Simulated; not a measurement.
# MnIr: the effect of Hubbard term

Crystal: MnIr.

```
Ir Mn
1.0
     2.72590    0.00000    0.00000
     0.00000    2.72590    0.00000
     0.00000    0.00000    3.64300
Ir Mn
1 1
Cartesian
  0.0000 0.0000 0.0000
  1.3629 1.3629 1.8215
```

Alike in all runs:

| Property | Result |
| --- | --- |
| Program | unnamed code |
| Task | density of states |
| Functional | PBEsol |
| Potentials or basis | all-electron LAPW, scalar-relativistic |
| Cutoff | 280 eV (chosen from the basis error) |
| Basis error allowed | 0.001 eV/atom |
| k mesh | 10 × 10 × 7 |
| Occupations | fermi-dirac, width 0.05 eV |
| Spin | collinear spin, ferromagnetic start |
| Starting moments | [0.6, 4.0] μB |

Q: One run gave: pressure -20.2 GPa; moment 1.56 μB. Which Hubbard term did it use?
A. Ir d U = 2 eV, Mn d U = 2 eV
B. none
C. Ir d U = 8 eV, Mn d U = 8 eV
D. Ir d U = 4 eV, Mn d U = 4 eV
E. Ir d U = 6 eV, Mn d U = 6 eV

A: B.

```tsv
Hubbard term	pressure (GPa)	moment (μB)
none	-20.2	1.56
Ir d U = 2 eV, Mn d U = 2 eV	7.0	3.53
Ir d U = 4 eV, Mn d U = 4 eV	22.8	4.25
Ir d U = 6 eV, Mn d U = 6 eV	29.7	4.70
Ir d U = 8 eV, Mn d U = 8 eV	34.4	4.81
```

Caveats: the magnetic state may not be the lowest (some runs); U is the effective U less J, on atomic orbitals that reach past the spheres (some runs); the U is typed as a test and isn't derived for this compound (some runs); the starting moments weren't kept (some runs); the pressure on the cell as given is tens of GPa (some runs).

Time and hardware: 5 timed runs behind this (inputs of 2 atoms) took 44 s to 6.9 min of wall time each (median 66 s), on 2 threads of Arm Neoverse V2. Launch command: `dft run input.yaml --threads 2 --pin off --max-ram 6144MiB --backend cpu --events-out ev --progress --plain --runs-dir out`. The hosts were shared, so the times are rough. The program was a development build.
